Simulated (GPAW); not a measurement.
A run of GPAW 26.7.0 is set up as follows.

The input run.py:

```python
from ase import Atoms
from ase.eos import EquationOfState
from ase.io import Trajectory
from ase.units import GPa
from gpaw import GPAW, PW

atoms = Atoms(['Cr', 'N'],
              cell=[[0.0, 2.19985822, 2.19985822],
                    [2.19985822, 0.0, 2.19985822],
                    [2.19985822, 2.19985822, 0.0]],
              scaled_positions=[[0.75, 0.75, 0.75],
                                [0.0, 0.0, 0.0]],
              pbc=True)
atoms.set_initial_magnetic_moments([3.0, 0.0])

traj = Trajectory('eos.traj', 'w')
volumes, energies = [], []
for x in [0.94, 0.96, 0.98, 1.0, 1.02, 1.04, 1.06]:
    a = atoms.copy()
    a.set_cell(atoms.cell * x**(1 / 3), scale_atoms=True)
    calc = GPAW(mode=PW(800),
                xc='MGGA_X_R2SCAN+MGGA_C_R2SCAN',
                kpts={'size': (10, 10, 10), 'gamma': True},
                occupations={'name': 'fermi-dirac', 'width': 0.05},
                nbands=15,
                convergence={'density': 1e-05, 'energy': 1e-05},
                maxiter=150,
                txt=f'eos-{x:.2f}.txt')
    a.calc = calc
    energies.append(a.get_potential_energy(force_consistent=True))
    volumes.append(a.get_volume())
    p = -a.get_stress()[:3].mean() / GPa
    calc.write(f'eos-{x:.2f}.gpw')
    traj.write(a)
    print(f'{x:.2f} {volumes[-1]:10.4f} A^3 {energies[-1]:14.6f} eV {p:9.3f} GPa', flush=True)

v0, e0, B = EquationOfState(volumes, energies, eos='birchmurnaghan').fit()
print(f'V0 = {v0:.4f} A^3, E0 = {e0:.6f} eV, B0 = {B / GPa:.2f} GPa')
```

Potentials or basis: GPAW PAW data sets (gpaw-data 1.2.1), pw.

Launch:

```console
$ OMP_NUM_THREADS=1 python run.py
```

What does it give for the equilibrium volume?

10.72 Å³/atom (rough: see the caveat).

What does it give for the bulk modulus?

221 GPa (rough).

Energy against volume, from the lowest point:
```tsv
volume (Å³/atom)	energy (meV/atom)
10.007	37.01
10.220	17.31
10.433	5.30
10.646	0.00
10.859	0.77
11.072	6.99
11.285	18.05
```

Caveat: the PAW data sets were made with another functional, which shifts forces and pressure a little.

The r2SCAN equation of state behind this (2 atoms in its input) took 14 min of wall time on one thread of Arm Neoverse V2. The host was shared with other jobs.
